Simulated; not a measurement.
# CsCl: energy along a strain

CsCl, Pm-3m, a = 4.123 Å (as given, not relaxed at this level: 1.0 GPa). The program: PBE, PAW, 420 eV, Γ-centred 6×6×6 mesh on 2 atoms, Gaussian smearing 0.05 eV; no spin polarisation. Cell vectors (Å): 4.123 0.000 0.000; 0.000 4.123 0.000; 0.000 0.000 4.123. The cell is strained by x per cent times the pattern (0 0 0 0 1 0) in the order xx yy zz yz xz xy (engineering shears), with fractional coordinates held. y is the free energy over the start, V0 = 35.044 Å³/atom. Symmetry makes y even in x.

| x (%) | y (meV/atom) |
| --- | --- |
| -6.00 | ? |
| -3.00 | 0.83 |
| 0.00 | 0.00 |
| 0.75 | 0.05 |
| 1.50 | 0.21 |
| 2.25 | 0.47 |
| 3.75 | 1.30 |
| 4.50 | 1.88 |
| 5.25 | 2.56 |

Task: Fit y = c2 x² + c4 x⁴ to the other rows, get the stiffness along the pattern, and predict the missing energy.

Result: Least squares on the rows shown. y = 0.09224 x² + 2.388×10⁻⁵ x⁴. The clamped-ion stiffness p·C·p = 2 × 0.9224 eV × 160.2 / 35.044 Å³ = 8.4 GPa, which is C55 in these axes (C44 of the cubic crystal) (second derivative at the start, which stands under stress). At x = -6.00 the fit asked for gives 3.35 meV/atom. The run gave 3.36 meV/atom, so the fit is 0.01 meV/atom too low, a small miss on the scale of the series.

Timing: 9 of the runs behind this (PBE single point; inputs of 2 atoms) took 1.5 to 3.6 s of wall time each (median 2.8 s), on one thread of Arm Neoverse V1. Launch command: `dft run input.yaml --threads 1 --pin off --max-ram 2560MiB --backend cpu --events-out ev --progress --plain --runs-dir out`. The hosts were shared, so the times are rough. The program was a development build.
